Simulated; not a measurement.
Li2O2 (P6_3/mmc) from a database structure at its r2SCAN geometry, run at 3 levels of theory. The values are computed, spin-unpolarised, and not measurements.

The LDA input:
```yaml
crystal:
  lattice:
    - [3.1118157998, 0.0, 0.0]
    - [-1.5559078999, 2.6949115346, 0.0]
    - [0.0, 0.0, 7.5954007063]
  atoms:
    - { symbol: Li, position: [0.0, 0.0, 0.0] }
    - { symbol: Li, position: [0.0, 0.0, 0.5] }
    - { symbol: Li, position: [0.3333333333, 0.6666666667, 0.25] }
    - { symbol: Li, position: [0.6666666667, 0.3333333333, 0.75] }
    - { symbol: O, position: [0.3333333333, 0.6666666667, 0.6493997888] }
    - { symbol: O, position: [0.6666666667, 0.3333333333, 0.1493997888] }
    - { symbol: O, position: [0.6666666667, 0.3333333333, 0.3506002112] }
    - { symbol: O, position: [0.3333333333, 0.6666666667, 0.8506002112] }
kpoints:
  mp_grid: { grid: [12, 12, 4] }
  band_path:
    path:
      - [0.0, 0.0, 0.0]
      - [0.5, 0.0, 0.0]
      - [0.3333333333, 0.3333333333, 0.0]
      - [0.0, 0.0, 0.5]
      - [0.5, 0.0, 0.5]
      - [0.3333333333, 0.3333333333, 0.5]
      - [-0.104167, 0.0, 0.0]
    npoints: 1
hamiltonian:
  xc: lda
scf:
  occupations: { method: fixed }
  n_extra_bands: 6
output:
  forces: true
  stress: true
  eigenvalues: true
  write_density: true
  write_potential: true
  elf: true
  volumetric_format: npy
```

Main results, then, where recorded, the levels near the gap in eV from the Fermi energy (columns number the bands from 0), one row a point of the path (Γ, M, K, A, L, H, Γ–M (0.21)):
```
Crystal: 8 atoms, lattice volume = 63.696 Å³
Symmetry: 24 space group operations
Space group: P63/mmc (ITA 194)
```
```
Basis set: ecut = 420 eV, 1249 PW (Γ)
k-points: 57 of 576
SCF 1 converged in 6 iterations: F = -3029.389031 eV  dr2 = 3.96e-9
Free energy (F): -3029.389031 eV
Fermi energy:    4.383712 eV
--- Forces (eV/Å), atoms counted from 1 ---
  atom   1  Li      0.00000      0.00000      0.00000
  atom   2  Li      0.00000      0.00000      0.00000
  atom   3  Li      0.00000      0.00000      0.00000
  atom   4  Li      0.00000      0.00000      0.00000
  atom   5  O       0.00000      0.00000      0.35067
  atom   6  O       0.00000      0.00000      0.35067
  atom   7  O       0.00000      0.00000    -0.35067
  atom   8  O       0.00000      0.00000    -0.35067
--- Stress (GPa, compression-positive) ---
       -4.245197       0.000000       0.000000
        0.000000      -4.245197       0.000000
        0.000000       0.000000      -7.424681
  P = ⅓ Tr σ = -5.3050 GPa (-53.050 kbar)
```
```tsv
band_13	band_14	band_15	band_16	band_17	band_18	band_19	band_20
-3.406	-0.269	-0.269	-0.009	-0.009	2.070	4.313	5.975
-3.930	-2.340	-2.265	-1.019	-0.152	2.922	3.915	7.595
-4.245	-2.005	-2.005	-1.640	-1.077	3.511	3.511	9.569
-3.492	-0.136	-0.136	-0.136	-0.136	3.233	3.233	6.481
-4.192	-2.040	-2.040	-0.566	-0.566	3.206	3.206	8.195
-4.606	-1.651	-1.651	-1.358	-1.358	3.275	3.275	9.874
-3.451	-0.587	-0.376	-0.234	0.001	2.161	4.307	6.232
```

LDA gives an indirect gap of 2.07 eV, from Γ–M (0.21 of the way from Γ) to Γ; the least direct gap is 2.08 eV at Γ. Least and direct gap differ so little that the kind isn't settled.

**Question.** Another run on the same cell gave
```
Basis set: ecut = 500 eV, 1599 PW (Γ)
k-points: 57 of 576
SCF 1 converged in 6 iterations: F = -3096.688063 eV  dr2 = 4.38e-8
Free energy (F): -3096.688063 eV
Fermi energy:    4.281542 eV
--- Forces (eV/Å), atoms counted from 1 ---
  atom   1  Li      0.00000      0.00000      0.00000
  atom   2  Li      0.00000      0.00000      0.00000
  atom   3  Li      0.00000      0.00000      0.00000
  atom   4  Li      0.00000      0.00000      0.00000
  atom   5  O       0.00000      0.00000      0.00011
  atom   6  O       0.00000      0.00000      0.00011
  atom   7  O       0.00000      0.00000    -0.00011
  atom   8  O       0.00000      0.00000    -0.00011
--- Stress (GPa, compression-positive) ---
       -0.000122       0.000000       0.000000
        0.000000      -0.000122       0.000000
        0.000000       0.000000      -0.000130
  P = ⅓ Tr σ = -0.0001 GPa (-0.001 kbar)
```
```tsv
band_13	band_14	band_15	band_16	band_17	band_18	band_19	band_20
-3.484	-0.278	-0.278	-0.005	-0.005	2.832	5.262	7.076
-3.981	-2.285	-2.171	-0.998	-0.161	3.735	4.796	8.780
-4.291	-1.909	-1.909	-1.638	-1.054	4.347	4.347	10.793
-3.574	-0.139	-0.139	-0.139	-0.139	4.067	4.067	7.572
-4.239	-1.983	-1.983	-0.561	-0.561	4.070	4.070	9.394
-4.681	-1.585	-1.585	-1.343	-1.343	4.136	4.136	11.085
-3.527	-0.576	-0.378	-0.220	0.000	2.919	5.248	7.348
```
Which level of theory and mesh gave it?

**Answer.** It is r2SCAN, on 12×12×4; the blocks that differ from the first input, but for the band path:
```yaml
hamiltonian:
  xc: r2scan
```
r2SCAN gives an indirect gap of 2.83 eV, from Γ–M (0.21 of the way from Γ) to Γ; the least direct gap is 2.84 eV at Γ. Least and direct gap differ so little that the kind isn't settled. The mean stress is close to zero (0.00 GPa).

r2SCAN0. Against the first input these blocks differ (the band path and keys that only write files left aside):
```yaml
kpoints:
  mp_grid: { grid: [6, 6, 2] }
hamiltonian:
  xc: r2scan0
```

```
Basis set: ecut = 500 eV, 1599 PW (Γ)
k-points: 14 of 72
SCF 1 stopped early in 3 iterations: F = -3096.689557 eV  dr2 = 3.99e-4
SCF 2 stopped early in 6 iterations: F = -3094.737326 eV  dr2 = 7.37e-7
hybrid outer 1: dexx = +9.432e-3 eV, tail = 2.15e-5 eV
SCF 3 converged in 4 iterations: F = -3094.737444 eV  dr2 = 1.27e-9
hybrid outer 2: dexx = +4.239e-7 eV, tail = 1.38e-8 eV, Δε = 9.93e-4 eV, ΔF = 1.35e-2 eV/Å
SCF 4 converged in 2 iterations: F = -3094.737444 eV  dr2 = 1.10e-10
hybrid outer 3: dexx = +4.723e-10 eV, tail = 2.81e-10 eV, Δε = 3.07e-5 eV, ΔF = 2.37e-4 eV/Å
Free energy (F): -3094.737444 eV
Fermi energy:    2.640662 eV
--- Forces (eV/Å), atoms counted from 1 ---
  atom   1  Li      0.00000      0.00000      0.00000
  atom   2  Li      0.00000      0.00000      0.00000
  atom   3  Li      0.00000      0.00000      0.00000
  atom   4  Li      0.00000      0.00000      0.00000
  atom   5  O       0.00000      0.00000      0.81071
  atom   6  O       0.00000      0.00000      0.81071
  atom   7  O       0.00000      0.00000    -0.81071
  atom   8  O       0.00000      0.00000    -0.81071
--- Stress (GPa, compression-positive) ---
       -1.919001       0.000000       0.000000
        0.000000      -1.919001       0.000000
        0.000000       0.000000      -6.677387
  P = ⅓ Tr σ = -3.5051 GPa (-35.051 kbar)
```
```tsv
band_13	band_14	band_15	band_16	band_17	band_18	band_19	band_20
-3.661	-0.294	-0.294	0.000	0.000	5.611	8.469	9.458
-4.182	-2.414	-2.262	-1.062	-0.168	6.615	7.913	11.185
-4.317	-1.978	-1.978	-1.754	-1.117	7.346	7.346	13.290
-3.756	-0.145	-0.145	-0.145	-0.145	7.016	7.016	10.059
-4.461	-2.058	-2.058	-0.594	-0.594	7.027	7.027	11.887
-4.938	-1.620	-1.620	-1.431	-1.431	7.117	7.117	13.587
-3.705	-0.605	-0.401	-0.215	0.005	5.700	8.458	9.741
```

With r2SCAN0 the valence top lies at Γ–M (0.21 of the way from Γ) and the conduction bottom at Γ, 5.606 eV higher; the smallest vertical gap, at Γ, is 5.611 eV. Least and direct gap differ so little that the kind isn't settled. The mean pressure at these positions is -3.5 GPa, compression counted positive. (The program warns that its thresholds are loose for a hybrid's stress.)

Small level splittings and stresses of the hybrids carry the error of their coarser meshes.

Totals of different functionals can't be compared.

The meshes of the hybrids are coarse, so their gaps aren't converged to the digits shown.

Time and hardware: 6 timed runs behind this (inputs of 8 atoms) took 1.3 to 42 s of wall time each (median 6.9 s), on 4 threads of Intel Xeon Platinum 8488C (Sapphire Rapids). Among them: LDA single point, 1.3 s; r2SCAN single point, 3 s; r2SCAN relaxation, 16 s; r2SCAN0 single point, 42 s. Launch command: `dft run input.yaml --threads 4 --pin off --max-ram 7372MiB --backend cpu --events-out ev --progress --plain --runs-dir out`. Each time covers all that its run computed. The hosts were shared with other jobs. The program was a development build.
